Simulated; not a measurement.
The following input was run with an electronic-structure code.

```yaml
crystal:
  lattice:
    - [4.2045128472, 0.0, 0.0171144808]
    - [-2.1022564235, 3.7062931632, -0.0085572404]
    - [0.02776468, 0.0, 6.90120773]
  atoms:
    - { symbol: Li, position: [0.0273663997, 0.0184686934, 0.1576936746] }
    - { symbol: Li, position: [0.0088977063, -0.0184686934, 0.6576936746] }
    - { symbol: Be, position: [0.3293454265, 0.7035514559, -0.0164505466] }
    - { symbol: Be, position: [0.6257939707, 0.2964485441, 0.4835494534] }
    - { symbol: Sb, position: [0.3465505758, 0.6845046547, 0.408756872] }
    - { symbol: Sb, position: [0.6620459211, 0.3154953453, 0.908756872] }
basis:
  ecutwfc: 420
kpoints:
  mp_grid: { grid: [9, 9, 4] }
hamiltonian:
  xc: pbe
scf:
  occupations: { method: gaussian, width: 0.02 }
output:
  forces: true
  stress: true
  eigenvalues: true
  populations: true
```

It can be run as
```bash
dft run input.yaml --threads 1 --pin off --backend cpu --events-out ev --progress --plain --runs-dir out  # memory cap (--max-ram) not shown
```

Computed with DFT PBE, scalar-relativistic, plane waves, PAW.

Abridged output (iterations and final results):

```
SCF iter   1: F=—  HF=-13564.798566 eV  |F-HF|=—  |Δ(HF+E_count)|=         —  Δρ=1.58e-3  dr2=3.03e-3  ethr=1.77e-3  ⟨swp⟩=8.4  Hψ=13261  notcnv=0  defer=2
SCF iter   2: F=—  HF=-13564.797182 eV  |F-HF|=—  |Δ(HF+E_count)|=   1.38e-3  Δρ=9.30e-4  dr2=1.17e-3  ethr=7.57e-6  ⟨swp⟩=2.1  Hψ=5182  notcnv=0  defer=111
SCF iter   3: F=—  HF=-13564.797101 eV  |F-HF|=—  |Δ(HF+E_count)|=   8.05e-5  Δρ=3.93e-4  dr2=1.87e-4  ethr=2.92e-6  ⟨swp⟩=2.9  Hψ=4161  notcnv=0  defer=111
SCF iter   4: F=—  HF=-13564.797132 eV  |F-HF|=—  |Δ(HF+E_count)|=   3.05e-5  Δρ=1.10e-4  dr2=1.51e-5  ethr=4.67e-7  ⟨swp⟩=2.0  Hψ=3079  notcnv=0  defer=111
SCF iter   5: F=—  HF=-13564.797157 eV  |F-HF|=—  |Δ(HF+E_count)|=   2.56e-5  Δρ=4.29e-5  dr2=2.19e-6  ethr=3.79e-8  ⟨swp⟩=3.0  Hψ=4138  notcnv=0  defer=111
SCF iter   6: F=-13564.797156 eV  HF=-13564.797157 eV  |F-HF|=3.16e-8  |Δ(HF+E_count)|=   7.17e-7  Δρ=7.11e-6  dr2=5.16e-8  ethr=2.50e-10  ⟨swp⟩=8.4  Hψ=12061  notcnv=0
SCF 1 converged in 6 iterations: F = -13564.797156 eV  dr2 = 5.16e-8
SCF converged after 6 iterations
Free energy (F): -13564.797156 eV
Harris-Foulkes:  -13564.797157 eV  (|F-HF|=3.16e-8)
Internal energy: -13564.797037 eV  (E = F + TS)
E sigma→0 (E₀):  -13564.797097 eV
Entropy (-TS):   -0.000120 eV (-0.020 meV/atom)
Fermi energy:    7.974167 eV
--- Per-component energies (eV) ---
  E_band       = -536.585284
  E_kinetic    = 495.683914
  E_local      = -3748.876717  (includes V_loc(G=0)·N_el)
  E_nonlocal   = 669.942680
  E_hartree    = 1665.752915
  E_xc         = -336.106233
  E_vxc        = -259.790672  (∫ρ·V_xc dr)
  E_paw        = -9316.011500  (= ΣΔE_a)
  E_vpaw       = -1025.039946  (= ΣTr[D̂ρ^β])
  E_aug_tail   = 0.000027  (compensation charges beyond the density's cutoff)
  E_ewald      = -2995.182122
  E_smearing   = -0.000120  (= −TS)
--- Forces (eV/Å), atoms counted from 1 ---
  atom   1  Li    -0.21854311     0.03791803     0.15169403
  atom   2  Li    -0.21854311    -0.03791803     0.15169403
  atom   3  Be     0.54877167    -1.28635433     0.69626058
  atom   4  Be     0.54877167     1.28635433     0.69626058
  atom   5  Sb    -0.33021529    -1.24791993    -0.84790369
  atom   6  Sb    -0.33021529     1.24791993    -0.84790369
--- Stress (GPa, compression-positive) ---
       -2.080926       0.000000      -0.634248
        0.000000      -0.819293       0.000000
       -0.634248       0.000000      -0.363341
  P = ⅓ Tr σ = -1.0879 GPa (-10.879 kbar)
--- Band table (eV; the first three rows and the last of 95) ---
  k-point 0: bands = ["-39.4679", "-39.4663", "-21.1750", "-21.1737", "-21.1603", "-21.1600", "-21.1475", "-21.1435", "-21.1406", "-21.1391", "-21.1388", "-21.1366", "-3.5603", "-2.2909", "2.3274", "5.5660", "6.3598", "6.9758", "7.5121", "7.9925", "8.6647", "8.7908", "9.2379", "9.7209", "10.4148", "10.4427"]
  k-point 1: bands = ["-39.4677", "-39.4666", "-21.1748", "-21.1739", "-21.1603", "-21.1601", "-21.1469", "-21.1442", "-21.1402", "-21.1392", "-21.1385", "-21.1369", "-3.4241", "-2.5537", "2.9376", "5.6785", "6.2874", "6.4369", "6.9717", "7.4316", "8.8057", "8.8223", "9.3434", "9.8180", "10.0731", "10.9479"]
  k-point 2: bands = ["-39.4671", "-39.4671", "-21.1744", "-21.1744", "-21.1602", "-21.1602", "-21.1456", "-21.1456", "-21.1396", "-21.1396", "-21.1378", "-21.1378", "-3.0452", "-3.0452", "4.4489", "4.4489", "5.9944", "5.9944", "7.1658", "7.1658", "9.1156", "9.1156", "9.2248", "9.2248", "10.1892", "10.1892"]
  k-point 94: bands = ["-39.4675", "-39.4664", "-21.1716", "-21.1706", "-21.1590", "-21.1585", "-21.1470", "-21.1449", "-21.1395", "-21.1394", "-21.1350", "-21.1338", "-2.4352", "-1.7800", "2.6117", "3.1937", "3.8085", "4.0957", "4.5445", "6.6943", "8.9430", "10.2175", "10.2677", "10.3455", "10.9992", "11.9630"]
--- Löwdin populations: 6 sites ---
  site symbol q [e]
     0     Li      2.4321
     1     Li      2.4321
     2     Be      0.7198
     3     Be      0.7198
     4     Sb     16.3517
     5     Sb     16.3517
  spilling = 0.024816 (of n_electrons = 40.000000)
```

Self-consistency was reached.

 The smearing is narrow for a metal on this mesh.

Cost: the PBE single point behind this (6 atoms in its input) took 30 s of wall time on one thread (processor not recorded). The program was a development build.
